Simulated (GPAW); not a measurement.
# CuF2: single point with PBEsol

Crystal: CuF2.

```
Cu F
1.0
     3.74701    0.00000    0.00000
     0.00000    3.74701    0.00000
     0.00000    0.00000    3.60731
Cu F
1 2
Direct
  0.00000 0.00000 0.00000
  0.00000 0.50000 0.00000
  0.50000 0.00000 0.00000
```

The cell comes from a database or a generator and needn't be the stable form of this composition.

```yaml
Program: GPAW 26.7.0
Task: single point
Functional: PBEsol
Potentials_or_basis: PAW data sets generated in the run's folder for this functional
Cutoff: 800 eV
Basis: pw
k_mesh: 7 × 7 × 7
Occupations: fermi-dirac, width 0.05 eV
Spin: no spin polarisation
Maxiter: 150
```

The pressure is -2.8 GPa and the band gap on the k mesh is none (metal or under the smearing width).

Stress tensor (GPa, compression positive):
```
-3.48  0.00  0.00
 0.00 -3.48  0.00
 0.00  0.00 -1.50
```

Levels at points of the mesh, in eV from the Fermi level:
| k point | band 9 | band 10 | band 11 | band 12 | band 13 | band 14 | band 15 | band 16 | band 17 | band 18 |
| --- | --- | --- | --- | --- | --- | --- | --- | --- | --- | --- |
| (0.00, 0.00, 0.00) | -1.95 | -1.62 | -1.53 | -1.53 | -1.48 | 3.25 | 10.91 | 13.15 | 14.23 | 14.23 |

It took 39 s on 1 thread of Arm Neoverse V2, with other jobs on the host, peak memory 0.2 GiB.

Caveat: with these Cu and Au data sets, volumes or pressures lay over 1.5 % or 2 GPa off other programs in two to four cells of ten; an odd number of electrons without spin polarisation forces a metal; a magnetic or distorted state may lie lower; the run has no spin polarisation; semilocal functionals often make such compounds metallic where correlation or magnetic order opens a gap, which also shifts bond lengths. With open d or f shells a metallic result of PBEsol can be an artefact of self-interaction; +U or a hybrid may open a gap.
